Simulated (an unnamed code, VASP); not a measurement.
Two plane-wave programs on GaP

```
Ga P
1.0
     3.83319    0.00000    0.00000
    -1.91659    3.31964    0.00000
     0.00000    0.00000    6.31756
Ga P
2 2
Cartesian
  1.9166 1.1065 3.1590
  0.0000 2.2131 0.0003
  1.9166 1.1065 5.5213
  0.0000 2.2131 2.3625
```

Alike in both runs: functional PBEsol; k mesh 9 × 9 × 4; occupations gaussian, width 0.02 eV; no spin polarisation.

The unnamed code relaxed the structure, and its values are those at the end. VASP's run is a single point on that final structure, the one shown.

|  | VASP | unnamed code |
| --- | --- | --- |
| version | VASP 6.6.1 | unnamed code |
| potentials or method | VASP PAW PBE potentials, release 64 (Ga_d, P) | scalar-relativistic, plane waves, PAW |
| plane-wave cutoff (eV) | 520 | 420 |
| valence electrons in the cell | 36 | 36 |

VASP gave:

| Quantity | Value |
| --- | --- |
| gap on the k mesh at the Fermi level (eV) | 1.29 |
| least direct gap on the mesh (eV) | 1.29 |
| pressure (GPa) | -0.1 |

Task: Which values does the unnamed code return?

Result: gap on the k mesh at the Fermi level (eV): 1.29; least direct gap on the mesh (eV): 1.29; pressure (GPa): 0.0.

Caveats: the PAW data sets were made with another functional, which shifts forces and pressure a little (VASP); an odd mesh through Γ misses points on the zone boundary, where band edges often lie.

Run times:

|  | unnamed code | VASP |
| --- | --- | --- |
| wall time | 8.3 s | not given |
| run on | 2 threads | 1 core |
| processor | AMD EPYC 9R45 (Zen 5) | Intel Xeon Platinum 8375C (Ice Lake) |
| launch command | `dft run input.yaml --threads 2 --pin off --max-ram 5120MiB --backend cpu --events-out ev --progress --plain --runs-dir out` | `mpirun -np 1 vasp_std > vasp.out` |

Each time is that of a single run on a host shared with other jobs, which can slow it. The unnamed code's time covers its whole relaxation, of 5 steps. The unnamed code was a development build.
